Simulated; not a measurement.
A plane-wave DFT run (scalar-relativistic PAW potentials unless the input names others): input and command.

```yaml
crystal:
  lattice:
    - [2.9535689145, -2.9535689145, 0.0]
    - [2.9535689145, 0.0, -2.9535689145]
    - [5.907137829, 5.907137829, 5.907137829]
  atoms:
    - { symbol: In, position: [1.0, 0.0, 0.0] }
    - { symbol: In, position: [0.3333333333, 0.3333333333, 0.6666666667] }
    - { symbol: In, position: [0.6666666667, 0.6666666667, 0.3333333333] }
    - { symbol: P, position: [0.6666666667, 0.6666666667, 0.0833333333] }
    - { symbol: P, position: [1.0, 1.0, 0.75] }
    - { symbol: P, position: [0.3333333333, 0.3333333333, 0.4166666667] }
basis:
  ecutwfc: 500
kpoints:
  mp_grid: { grid: [7, 7, 3] }
hamiltonian:
  xc: r2scan
scf:
  occupations: { method: gaussian, width: 0.05 }
  max_iter: 50
output:
  forces: true
  eigenvalues: true
  stress: true
accuracy: "yes please"
```

```bash
dft run input.yaml --threads 2 --pin off --max-ram 5120MiB --backend cpu --events-out ev --progress --plain --runs-dir out
```

Problem. What is wrong with this input?

Solution. The program refuses it, because of a value of the wrong type (accuracy: not typed → "yes please"). Without that key it is accepted.

Abridged log:
```
Error: YAML parse error: error: line 26 column 1: unknown variant `yes please`, expected one of low, medium, high
  --> <input>:26:1
   |
24 |   eigenvalues: true
25 |   stress: true
26 | accuracy: "yes please"
   | ^ unknown variant `yes please`, expected one of low, medium, high
```